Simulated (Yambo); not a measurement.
TlBr in Yambo: convergence with bands in self energy

TlBr:

```
Tl Br
1.0
     3.98000    0.00000    0.00000
     0.00000    3.98000    0.00000
     0.00000    0.00000    3.98000
Tl Br
1 1
Direct
  0.00000 0.00000 0.00000
  0.50000 0.50000 0.50000
```

```yaml
Program: Yambo 5.3.0
Task: G0W0 quasiparticle levels
Functional: PBEsol
Potentials_or_basis: PseudoDojo 0.4.1 SR PBEsol standard
Cutoff: 844 eV
Density_cutoff: 3374 eV
k_mesh: 6 × 6 × 6
Occupations: fixed
Spin: no spin polarisation
k_mesh_of_the_self-consistent_run: 8 × 8 × 8
Random_integration_of_the_Coulomb_term: yes
Direction_of_the_field_or_of_q_to_0: x + y + z
Broadening: 0.1 eV
States_corrected: Γ and the k points of the band edges
Frequency_dependence_of_W: plasmon pole
Terminator_of_the_band_sum_in_the_self-energy: none
Quasiparticle_equation: linearised (Newton)
Imaginary_frequency_of_the_plasmon-pole_fit: 27.2114 eV
Bands_in_the_response: 110
Bands_in_the_self-energy: 30
Cutoff_of_the_response_matrix: 6 Ry
Cutoff_of_exchange_and_Vxc: 62 Ry
Bands_corrected_first_last: "[9, 12]"
```

These are the settings of the first run; the series varies bands in self energy, with any setting tied to it.

```csv
bands in self energy,quasiparticle gap at the points computed (eV)
30,2.451
50,2.587
110,2.706
```

Not settled before the last step: the quasiparticle gap at the points computed (to 0.05 eV). The tightest run that finished is the yardstick and may itself not be fully converged.

Caveat, for the tightest run too: the potentials hold a filled d shell without the s and p states of that shell, which can shift GW gaps by tenths of an eV, either way; this version prints the column dSc/dw multiplied by 27.2; spin-orbit coupling is left out, which as a rule narrows the gap of such compounds by several tenths of an eV.

Timing: 3 timed runs behind this (inputs of 2 atoms) took 34 s to 1.8 min of wall time each, on one thread of Arm Neoverse V2. The hosts were shared with other jobs, which can slow a run. The ground-state runs before Yambo's aren't counted.
